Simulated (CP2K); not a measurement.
TaN in CP2K: the effect of functional

Crystal: TaN.

```
Ta N
1.0
     5.51034    0.00000    0.00000
    -2.53023    4.31421    0.00000
    -0.66359    0.46453    2.79611
Ta N
3 3
Direct
  0.33419 0.66670 0.49934
  0.66628 0.33385 0.50213
  0.99708 0.99648 0.99916
  0.39061 0.99966 0.99680
  0.60955 0.60773 0.99838
  0.00229 0.39559 0.00419
```

Alike in all runs:

* Program: CP2K 2026.2
* Potentials or basis: POTENTIAL_UZH Ta GTH-PBE-q13, N GTH-PBE-q5; DZVP-MOLOPT-PBE-GTH basis
* Density cutoff: 9184 eV
* k mesh: 6 × 6 × 9
* Occupations: fermi-dirac, width 0.05 eV
* Spin: no spin polarisation

Task: One run gave: pressure 22.0 GPa. Which functional did it use?
A. TPSS
B. BLYP
C. LDA
D. AM05
E. optB88-vdW

Result: C.

| functional | pressure (GPa) |
| --- | --- |
| PBE | 31.8 |
| LDA | 22.0 |
| PBEsol | 25.1 |
| AM05 | 24.1 |
| optB88-vdW | 33.1 |
| BLYP | 42.5 |
| TPSS | 32.3 |

Caveats: the basis of atomic orbitals isn't converged, which shifts pressures, moduli and gaps; the potentials were made for another functional, which shifts forces and pressure (some runs); the pressure on the cell as given is tens of GPa (some runs).

Time and hardware: 7 timed runs behind this (inputs of 6 atoms) took 2.4 to 5.6 min of wall time each (median 2.8 min), on one thread of Arm Neoverse V2. Of these: LDA band structure, 2.4 min; PBE single point, 2.7 min; optB88-vdW single point, 2.8 min; TPSS band structure, 5.6 min. This isn't a like-for-like benchmark. The hosts were shared with other jobs, which can slow a run.
